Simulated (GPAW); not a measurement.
Here is a GPAW 26.7.0 calculation.

The input run.py:

```python
from ase import Atoms
from ase.dft.bandgap import bandgap
from ase.io import write
from ase.units import GPa
from gpaw import GPAW, PW

atoms = Atoms(['Bi', 'Bi', 'Lu', 'Cl', 'O', 'O', 'O', 'O'],
              cell=[[3.8232, 0.0, 0.0],
                    [0.0, 3.8232, 0.0],
                    [0.0, 0.0, 8.856]],
              scaled_positions=[[0.5, 0.5, 0.2807],
                                [0.5, 0.5, 0.7193],
                                [0.0, 0.0, 0.0],
                                [0.0, 0.0, 0.5],
                                [0.0, 0.5, 0.152],
                                [0.5, 0.0, 0.152],
                                [0.0, 0.5, 0.848],
                                [0.5, 0.0, 0.848]],
              pbc=True)

calc = GPAW(mode=PW(800),
            xc='MGGA_X_R2SCAN+MGGA_C_R2SCAN',
            kpts={'size': (5, 5, 2), 'gamma': True},
            occupations={'name': 'fermi-dirac', 'width': 0.05},
            nbands=70,
            convergence={'density': 1e-05, 'energy': 1e-05},
            maxiter=150,
            txt='gpaw.txt')
atoms.calc = calc
energy = atoms.get_potential_energy()
forces = atoms.get_forces()
stress = atoms.get_stress()
calc.write('gs.gpw')
write('result.traj', atoms)
print(f'Energy: {energy:.6f} eV')
print('Forces (eV/A):')
print(forces.round(4))
print('Stress (GPa):', (stress / GPa).round(3))
print('Fermi level:', round(calc.get_fermi_level(), 4), 'eV')
print(f'Gap: {bandgap(calc)[0]:.4f} eV, direct: {bandgap(calc, direct=True)[0]:.4f} eV')

path = atoms.cell.bandpath('GXMGZRAZ,XR,MA', npoints=80, eps=1e-4)
bs_calc = calc.fixed_density(kpts=path, symmetry='off', nbands=100,
                             convergence={'bands': 'CBM+6.0', 'eigenstates': 1e-6}, txt='bands.txt')
bs = bs_calc.band_structure()
bs.write('bs.json')
print(f'Gap on the path: {bandgap(bs_calc)[0]:.4f} eV')
```

Potentials or basis: GPAW PAW data sets (gpaw-data 1.2.1), pw.

Run with:

```bash
$ OMP_NUM_THREADS=1 python run.py
```

Problem. What does it give for the band gap along the path?

Solution. 1.74 eV, indirect (least direct gap 2.02 eV).

Problem. Predict the band gap on the k mesh.

Solution. 1.96 eV, indirect (least direct gap 2.02 eV).

Levels at the corners of the path, in eV from the valence-band top:
| point | band 41 | band 42 | band 43 | band 44 | band 45 | band 46 |
| --- | --- | --- | --- | --- | --- | --- |
| Γ | -0.80 | -0.78 | -0.27 | 1.74 | 4.44 | 5.96 |
| X | -1.32 | -0.51 | -0.49 | 3.43 | 5.34 | 5.48 |
| M | -0.96 | -0.80 | 0.00 | 4.27 | 4.27 | 4.40 |
| Γ | -0.80 | -0.78 | -0.27 | 1.74 | 4.44 | 5.96 |
| Z | -0.79 | -0.78 | -0.70 | 2.33 | 3.76 | 5.99 |
| R | -1.46 | -1.03 | -0.18 | 4.18 | 5.15 | 5.57 |
| A | -0.96 | -0.80 | 0.00 | 4.03 | 4.03 | 5.58 |
| Z | -0.79 | -0.78 | -0.70 | 2.33 | 3.76 | 5.99 |
| X | -1.32 | -0.51 | -0.49 | 3.43 | 5.34 | 5.48 |
| R | -1.46 | -1.03 | -0.18 | 4.18 | 5.15 | 5.57 |
| M | -0.96 | -0.80 | 0.00 | 4.27 | 4.27 | 4.40 |
| A | -0.96 | -0.80 | 0.00 | 4.03 | 4.03 | 5.58 |

Caveat: one-centre terms of the f shell are cut off; the PAW data sets were made with another functional, which shifts forces and pressure a little; spin-orbit coupling is left out, which as a rule narrows the gap of such compounds by several tenths of an eV; the mesh misses the band edges, which the band path finds closer together. r2SCAN opens gaps a little over a GGA but as a rule still falls short of measured ones.

Cost: a run of the r2SCAN band structure behind this (8 atoms in its input) needed 21 min of wall time on one thread of Arm Neoverse V2. The host was shared, so the time is rough.
